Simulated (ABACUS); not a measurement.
**SnSb (Stistaite) under changes of volume**

One of the cells (28.704 Å³/atom); the others are scaled copies at fixed shape and fractional positions:

```
Sb Sn
1.0
     2.15341    1.24327    3.57375
    -2.15341    1.24327    3.57375
     0.00000   -2.48655    3.57375
Sb Sn
1 1
Cartesian
  0.0000 0.0000 5.3606
  0.0000 0.0000 0.0000
```

| Item | Value |
| --- | --- |
| Program | ABACUS 3.10.1 |
| Functional | PBE |
| Potentials or basis | PseudoDojo NC SR 0.4.1 PBE standard |
| Cutoff | 1102 eV |
| Density cutoff | 4408 eV |
| Basis | plane waves |
| k mesh | 8 × 8 × 8 |
| Occupations | fermi-dirac, width 0.05 eV |
| Spin | no spin polarisation |

```tsv
volume (Å³/atom)	energy over the lowest point (meV/atom)	pressure (GPa)
26.982	?	?
27.556	27.10	4.5
28.130	13.67	3.0
28.704	5.04	1.8
29.278	0.65	0.7
29.852	0.00	-0.3
30.426	2.68	-1.2
```

Q: What does the run at 26.982 Å³/atom give?

A: Energy over the lowest point 45.94 meV/atom; pressure 6.0 GPa.

Worked out: A Birch-Murnaghan fit of order 3 (a polynomial in V^(-2/3)) to the other rows has its minimum at 29.67 Å³/atom with B0 = V·E''(V) = 50 GPa and B' = 5.3 at fixed shape and positions, which overstates the stiffness. It gives 45.95 meV/atom at 26.982 Å³/atom, against the run's 45.94, and -dE/dV = 6.1 GPa, against 6.0.

Energies are extrapolated to zero smearing.

Time and hardware: 7 timed runs behind this (PBE equation of state; inputs of 2 atoms) needed 14 to 19 s of wall time each (median 16 s), on 4 MPI ranks of Intel Xeon 6975P-C (Granite Rapids). Launch command: `OMP_NUM_THREADS=1 mpirun -np 4 abacus > log`. The hosts were shared, so the times are rough.
